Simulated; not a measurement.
# ¹⁷O quadrupole couplings across 8 crystals

The numbers come from a DFT calculation (r2SCAN, plane waves and PAW, scalar-relativistic, 500 eV cutoff). Q = -25.58 mb (Pyykkö 2018), I = 5/2. The cells come from the COD and the Materials Project (computed, not necessarily observed phases), with the atoms as given or relaxed (PBE, cell held). Calculated pressures reach 5 GPa in size and forces 0.5 eV/Å in them. Spin–orbit coupling is left out, which moves gradients at and beside heavy atoms (Ba, Ta, W) by some per cent and at some sites by far more. At most two sites a crystal are listed; metals, magnetic cells and gradients under 0.03 × 10²¹ V/m² (0.12 where the gap is under 1 eV) that symmetry doesn't force to zero are left out, and those under about 0.1 are uncertain even in sign.

```csv
crystal,space group,first shell of O,C_Q (MHz),η
CaScBO4,Pnma,"1 B at 1.38 Å; also 3 Ca at 2.31–2.68 Å, 1 Sc at 2.89 Å",-3.20,0.88
Na3WClO4,P4/nmm,1 W at 1.79 Å; also 3 Na at 2.35–2.51 Å,?,?
Ba2MgC6N6O6,R-3,"1 C at 1.30 Å, 1 Mg at 2.12 Å, angle 125°; also 2 Ba at 2.86–2.91 Å",?,?
BaTiO3,P4mm,"2 Ti at 1.85–2.17 Å, angle 180°; also 4 Ba at 2.83 Å",-1.22,0.00
BaTiO3,P4mm,"2 Ti at 2.00 Å, angle 173°; also 4 Ba at 2.79–2.88 Å",-1.95,0.02
KTaO3,Pm-3m,"2 Ta at 1.99 Å, angle 180°; also 4 K at 2.82 Å",?,?
Cd5B3O9F,Cm,"1 B at 1.37 Å, 2 Cd at 2.21–2.25 Å; also 2 Cd at 2.85 Å",5.17,0.47
CuHO,P1,"1 H at 0.98 Å, 2 Cu at 1.88–1.89 Å",-5.95,0.41
CuHO,P1,"1 H at 0.98 Å, 2 Cu at 1.89 Å; also 1 H at 2.06 Å",-6.33,0.41
InSbO4,P2_1/c,"2 Sb at 1.99–2.03 Å, 1 In at 2.21 Å",6.79,0.77
InSbO4,P2_1/c,"2 Sb at 1.98–2.01 Å, 1 In at 2.37 Å",-7.23,0.96
CaScBO4,Pnma,"3 Sc at 2.07–2.09 Å, 1 Ca at 2.32 Å",0.488,0.16
Cd5B3O9F,Cm,"1 B at 1.38 Å, 3 Cd at 2.24–2.49 Å",4.45,0.40
```

Q: Estimate the withheld values.

A: Na3WClO4 (1 W at 1.79 Å; also 3 Na at 2.35–2.51 Å): C_Q = -0.949 MHz, η = 0.79; Ba2MgC6N6O6 (1 C at 1.30 Å, 1 Mg at 2.12 Å, angle 125°; also 2 Ba at 2.86–2.91 Å): C_Q = -7.80 MHz, η = 0.92; KTaO3 (2 Ta at 1.99 Å, angle 180°; also 4 K at 2.82 Å): C_Q = -1.53 MHz, η = 0.00.

By the number of first neighbours, |C_Q| spans 0.95 to 3.2 MHz with 1, 1.2 to 7.8 MHz with 2, 5.2 to 7.2 MHz with 3, 0.49 to 4.4 MHz with 4.

Where η is near 1 the sign of C_Q means little.

The crystals are a selection from a larger pool of database entries, not a random sample of it.

Time and hardware: 8 timed runs behind this (inputs of 5 to 28 atoms) took 6.6 s to 3.2 min of wall time each (median 82 s), on 1 to 2 threads of various Arm Neoverse and Intel Xeon processors. Launch command of the longest: `dft run input.yaml --threads 2 --pin off --max-ram 5120MiB --backend cpu --events-out ev --progress --plain --runs-dir out`. The hosts were shared, and the program was a development build.
